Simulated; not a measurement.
Write the native input for the program that does the following.

- Task: phonons
- Functional: PBEsol
- Potentials or basis: built-in PAW
- Cutoff: 420 eV (not typed: the program's choice for these potentials)
- k mesh: 8 × 8 × 8
- Occupations: fermi-dirac, width 0.05 eV
- Spin: no spin polarisation

Zr2CN:

```xyz
4
Lattice="1.6450 0.9497 5.3726 -1.6450 0.9497 5.3726 0.0000 -1.8995 5.3726" Properties=species:S:1:pos:R:3 pbc="T T T"
Zr    0.0000    0.0000    4.0445
Zr    0.0000    0.0000   12.0734
N     0.0000    0.0000    8.0589
C     0.0000    0.0000    0.0000
```

The cell comes from a database or a generator and needn't be the stable form of this composition.

The input as run:

input.yaml

```yaml
crystal:
  lattice:
    - [1.644982798, 0.9497312612, 5.3726182906]
    - [-1.644982798, 0.9497312612, 5.3726182906]
    - [0.0, -1.8994625224, 5.3726182906]
  atoms:
    - { symbol: Zr, position: [0.25093274, 0.25093274, 0.25093274] }
    - { symbol: Zr, position: [0.74906726, 0.74906726, 0.74906726] }
    - { symbol: "N", position: [0.5, 0.5, 0.5] }
    - { symbol: C, position: [0.0, 0.0, 0.0] }
hamiltonian:
  xc: pbesol
  pseudopotentials: { kind: paw }
kpoints:
  mp_grid: { grid: [8, 8, 8] }
scf:
  occupations: { method: fermi_dirac, width: 0.05 }
phonons:
  method: dfpt
```

Potentials or basis: built-in PAW.

Launch:

```bash
$ dft run input.yaml --threads 2 --pin off --max-ram 5632MiB --backend cpu --events-out ev --progress --plain --runs-dir out
```

It gave:

The band gap on the k mesh is none (metal or under the smearing width) and the highest phonon frequency at Γ is 615 cm⁻¹.

It took 84 s on 2 threads of Intel(R) Xeon(R) Platinum 8259CL CPU @ 2.50GHz (Skylake/Cascade Lake), on a shared host, peak memory 0.99 GiB.
